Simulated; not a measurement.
The system is MnPt3.

```
Pt Mn
1.0
     3.90000    0.00000    0.00000
     0.00000    3.90000    0.00000
     0.00000    0.00000    3.90000
Pt Mn
3 1
Cartesian
  1.9500 1.9500 0.0000
  1.9500 0.0000 1.9500
  0.0000 1.9500 1.9500
  0.0000 0.0000 0.0000
```

A run of the program on this cell left the log below. Logs are shortened: lines on timing, memory, paths and dates and some standing lists are left out, and cuts for length are marked.

```text
Warning: where an SCF of this run starts from atoms to list the orders of its open shells, Mn (site 3, from 0) starts with 5.00 μB on its 3d shell, in the place of the 5.50 μB that the deck gives it: its open shells can hold no more by Hund's first rule. To start from spheres of the given moment, type scf.initial_density.shell_occupations: []
Warning: RAYON_NUM_THREADS=2 ignored (pool sized by the plan → 2); use --threads N
Engine: dft, aarch64-unknown-linux-gnu
Pseudopotentials: kind: paw
Pseudopotential: Pt, paw, valence charge 18, recommended cutoff 420 eV (normal), Pt.paw
Pseudopotential: Mn, paw, valence charge 15, recommended cutoff 420 eV (normal), Mn.paw
Functional definition: PBE
  parameter kappa = 0.804
  parameter beta = 0.06672455060314922
  exchange = pbe_x(kappa = kappa, mu = beta*pi^2/3)
  correlation = pbe_c(beta = beta)
Crystal: 4 atoms, lattice volume = 59.319 Å³
Basis set: ecut = 420 eV, 1189 PW (Γ), exchange–correlation on 54×54×54 points (8 copies of the dense FFT grid, shifted against one another)
Bands: 45, of which v1, the nominal top of the filled ones, is band 35 counted from 1 (34 counted from 0)
Symmetry: 48 space group operations
Space group: Pm-3m (ITA 221), of the structure as read, at distance tolerance 3.9e-5 Å
Magnetic group: BNS 221.92 (UNI 1594), of the structure as read, at distance tolerance 3.9e-5 Å
k-points: 20 of 343
Non-local potential: Pt, projectors of the file, l = 0: 3, l = 1: 2, l = 2: 2, l = 3: 1
Non-local potential: Mn, projectors of the file, l = 0: 3, l = 1: 2, l = 2: 3, l = 3: 1
[... 30 lines left out ...]
Internal energy: -41469.259127 eV  (E = F + TS)
E sigma→0 (E₀):  -41469.270718 eV
Entropy (-TS):   -0.023182 eV (-5.796 meV/atom)
Fermi energy:    21.481926 eV
--- Per-component energies (eV) ---
  E_band       = -628.941987
  E_kinetic    = 2216.097455
  E_local      = -6259.922986  (includes V_loc(G=0)·N_el)
  E_nonlocal   = 845.218433
  E_hartree    = 2396.917706
  E_xc         = -899.619548
  E_vxc        = -1054.804936  (∫ρ·V_xc dr)
  E_paw        = -29665.396100  (= ΣΔE_a)
  E_vpaw       = -1169.364814  (= ΣTr[D̂ρ^β])
  E_aug_tail   = 0.000549  (compensation charges beyond the density's cutoff)
  E_ewald      = -10102.554636
  E_smearing   = -0.023182  (= −TS)
  E_closure    = -0.000000  (closes the sum)
  Σ components = -41469.282309   (vs F -41469.282309, Δ=0.00e0)
--- Forces (eV/Å), atoms counted from 1 ---
  atom   1  Pt     0.00000000     0.00000000     0.00000000
  atom   2  Pt     0.00000000    -0.00000000    -0.00000000
  atom   3  Pt     0.00000000    -0.00000000    -0.00000000
  atom   4  Mn    -0.00000000     0.00000000    -0.00000000
  max |Σ_I F_I| component: 9.62e-29 eV/Å
--- Stress (GPa, compression-positive) ---
        4.753326      -0.000000       0.000000
       -0.000000       4.753326       0.000000
        0.000000       0.000000       4.753326
  P = ⅓ Tr σ = 4.7533 GPa (47.533 kbar)
--- Band table (eV; the first three rows and the last of 40) ---
  k-point 0 ↑: bands = ["-77.0406", "-77.0045", "-77.0045", "-59.5558", "-31.4461", "-31.4461", "-31.4461", "-31.2038", "-31.2038", "-31.2038", "-31.1066", "-31.1066", "-31.1066", "-28.2930", "-28.2930", "-28.2930", "11.6979", "14.4783", "15.0931", "15.0931", "15.2953", "15.2953", "15.2953", "18.1099", "18.1099", "18.1099", "19.8443", "19.8443", "21.0550", "21.0550", "21.2578", "21.2578", "21.2578", "21.5567", "22.0194", "22.0194", "22.0194", "23.2265", "23.2265", "23.2265", "29.8495", "29.8495", "31.5858", "32.4808", "32.4808"]
  k-point 1 ↑: bands = ["-77.0390", "-77.0061", "-77.0045", "-59.5558", "-31.4368", "-31.4368", "-31.4301", "-31.2065", "-31.2065", "-31.2045", "-31.1237", "-31.1131", "-31.1131", "-28.2944", "-28.2935", "-28.2935", "11.9619", "14.6468", "15.1708", "15.3012", "15.3918", "15.4514", "15.4514", "17.9604", "18.2169", "18.2169", "19.6913", "19.8994", "20.4927", "20.4927", "20.8094", "20.9484", "21.2549", "21.3353", "21.3718", "21.3718", "22.0201", "22.0807", "24.5152", "24.5152", "29.6977", "30.0248", "32.3092", "32.5132", "32.5132"]
  k-point 2 ↑: bands = ["-77.0347", "-77.0103", "-77.0045", "-59.5558", "-31.4132", "-31.4132", "-31.3852", "-31.2159", "-31.2159", "-31.2059", "-31.1710", "-31.1271", "-31.1271", "-28.2976", "-28.2947", "-28.2947", "12.7091", "15.0433", "15.3447", "15.6574", "15.8623", "15.9118", "15.9118", "17.5777", "18.4923", "18.4923", "19.1568", "19.1568", "19.2664", "20.0475", "20.0950", "20.2422", "20.4430", "20.6406", "20.6406", "20.9659", "21.2494", "22.0216", "26.4017", "26.4017", "29.3532", "29.4648", "31.7005", "31.7005", "32.2719"]
  k-point 19 ↓: bands = ["-76.9105", "-76.9087", "-76.9087", "-55.4512", "-31.4475", "-31.2390", "-31.2378", "-31.2378", "-31.0382", "-31.0382", "-30.9609", "-30.9609", "-30.9597", "-24.2738", "-24.2732", "-24.2732", "14.7799", "14.9877", "14.9877", "15.1019", "17.6487", "17.6487", "17.8473", "18.3446", "18.7243", "18.7243", "19.3611", "19.3611", "20.2122", "20.3636", "20.3636", "21.0756", "21.7287", "22.3656", "22.3656", "23.3687", "23.3687", "23.8503", "23.9424", "23.9424", "27.5038", "27.5038", "28.1656", "30.1068", "36.5068"]
```

Question: Write the input and the command behind it.

Answer: Single point with PBE, collinear spin, ferromagnetic start. The files as run (others can give the same):

input.yaml
```yaml
crystal:
  lattice:
    - [3.9, 0.0, 0.0]
    - [0.0, 3.9, 0.0]
    - [0.0, 0.0, 3.9]
  atoms:
    - { symbol: Pt, position: [0.5, 0.5, 0.0] }
    - { symbol: Pt, position: [0.5, 0.0, 0.5] }
    - { symbol: Pt, position: [0.0, 0.5, 0.5] }
    - { symbol: Mn, position: [0.0, 0.0, 0.0], spin: 5.5 }
hamiltonian:
  xc: pbe
  pseudopotentials: { kind: paw }
magnetization:
  spin_polarized: true
kpoints:
  mp_grid: { grid: [7, 7, 7] }
scf:
  occupations: { method: fermi_dirac, width: 0.05 }
output:
  forces: true
  stress: true
  eigenvalues: true
```

Potentials or basis: built-in PAW.
The run is started by
```sh
$ dft run input.yaml --threads 2 --pin off --max-ram 5632MiB --backend cpu --events-out ev --progress --plain --runs-dir out
```

Run time: the PBE single point behind this (4 atoms in its input) needed 5 s (wall time) on 2 threads of Arm Neoverse V1, with a peak memory of 0.4 GiB. The host was shared with other jobs. The program was a development build.
